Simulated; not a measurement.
## Trial inputs on Na2H2Pd

The reference input for the program (plane-wave DFT with PAW):

```yaml
crystal:
  lattice:
    - [-1.762890262, 1.762890262, 5.6268466926]
    - [1.762890262, -1.762890262, 5.6268466926]
    - [1.762890262, 1.762890262, -5.6268466926]
  atoms:
    - { symbol: Na, position: [0.64034915, 0.64034915, 0.0] }
    - { symbol: Na, position: [0.35965085, 0.35965085, 0.0] }
    - { symbol: H, position: [0.85014349, 0.85014349, 0.0] }
    - { symbol: H, position: [0.14985651, 0.14985651, 0.0] }
    - { symbol: Pd, position: [0.0, 0.0, 0.0] }
basis:
  ecutwfc: 420
kpoints:
  mp_grid: { grid: [6, 6, 6] }
hamiltonian:
  xc: pbe
scf:
  occupations: { method: gaussian, width: 0.1 }
output:
  forces: true
  stress: true
  eigenvalues: true
```

Command:

```bash
dft run input.yaml --threads 1 --pin off --max-ram 1331MiB --backend cpu --events-out ev --progress --plain --runs-dir out
```

The run converges in 6 SCF iterations on 30 irreducible k-points: pressure 1.68 GPa, largest force 0.059 eV/Å, no gap.

The inputs are trials, many of them unsound on purpose. Their numbers show the effect of the settings and aren't properties of the material. Each trial's input is given as a difference from the reference's; energies are extrapolated to zero smearing where there is one, and pressure is positive in compression.

Trial 1:

```diff
 kpoints:
-  mp_grid: { grid: [6, 6, 6] }
+  mp_grid: { grid: [2, 2, 2] }
 scf:
-  occupations: { method: gaussian, width: 0.1 }
+  occupations: { method: methfessel_paxton, width: "0.005 Ry" }
+  convergence: { dr2_threshold: "1e-7 eV" }
 output:
+  dos: { method: smearing }
+accuracy: low
```

The run converges in 11 SCF iterations on 4 irreducible k-points: energy 206 meV per atom above the reference, pressure 4.08 GPa, largest force 0.188 eV/Å, no gap. It warns that the SCF threshold is loose for the stress.

Trial 2:

```diff
 kpoints:
-  mp_grid: { grid: [6, 6, 6] }
+  mp_grid: { kspacing: 0.96 }
 hamiltonian:
-  xc: pbe
+  xc: blyp
 scf:
-  occupations: { method: gaussian, width: 0.1 }
+  occupations: { method: cold }
+  lower_state_search: standard
+  convergence: { dr2_threshold: "1e-8 eV" }
 output:
+  populations: true
```

The run converges in 7 SCF iterations on 6 irreducible k-points: pressure 2.08 GPa, largest force 0.070 eV/Å, gap on the sampled k-points 2.31 eV (the reference is a metal, so it comes from the sampling or the changed settings). It warns that the SCF threshold is loose for the stress. Forces of BLYP on these PAW sets can be off by 10 %.

Trial 3:

```diff
 scf:
-  occupations: { method: gaussian, width: 0.1 }
+  occupations: { method: explicit }
+  max_iter: 92
```

The program refuses the input:

```text
Error: invalid value for `scf.occupations.values`: required for method: explicit
```

Trial 4:

```diff
 kpoints:
-  mp_grid: { grid: [6, 6, 6] }
+  mp_grid: { grid: [5, 2, 1], shift: [0.54, 0.12, 0.44] }
 hamiltonian:
-  xc: pbe
+  xc: lda
 scf:
+  self_checks: high
```

The run converges in 8 SCF iterations on 10 irreducible k-points: pressure -1.32 GPa, largest force 0.173 eV/Å, no gap. It warns that the mesh lowers the symmetry.

Trial 5:

```diff
 hamiltonian:
-  xc: pbe
+  xc: pw92
 scf:
-  occupations: { method: gaussian, width: 0.1 }
+  occupations: { method: cold, width: 0.022 }
+  mixing: { algorithm: msr1, ndim: 4 }
+  max_iter: 58
```

The run converges in 8 SCF iterations on 30 irreducible k-points: pressure -2.35 GPa, largest force 0.148 eV/Å, no gap.

Trial 6:

```diff
 basis:
-  ecutwfc: 420
+  ecutwfc: "11 Ha"
 kpoints:
-  mp_grid: { grid: [6, 6, 6] }
+  mp_grid: { kspacing: 0.55 }
 hamiltonian:
+  dispersion: none
 output:
+  populations: true
```

The run converges in 7 SCF iterations on 18 irreducible k-points: pressure 1.24 GPa, largest force 0.026 eV/Å, gap on the sampled k-points 0.86 eV (the reference is a metal, so it comes from the sampling or the changed settings). It warns that the cutoff lies under the recommended one, 420 eV for these potentials.

Wall-clock times with 5 atoms in the input, where recorded: BLYP single point, 2.8 s; PBE single point (3 runs), 2.5 to 4.3 s each; LDA single point (2 runs), 3.1 to 5.1 s each. They ran on one thread (processor not recorded). Each time covers all that its run computed. The program was a development build.
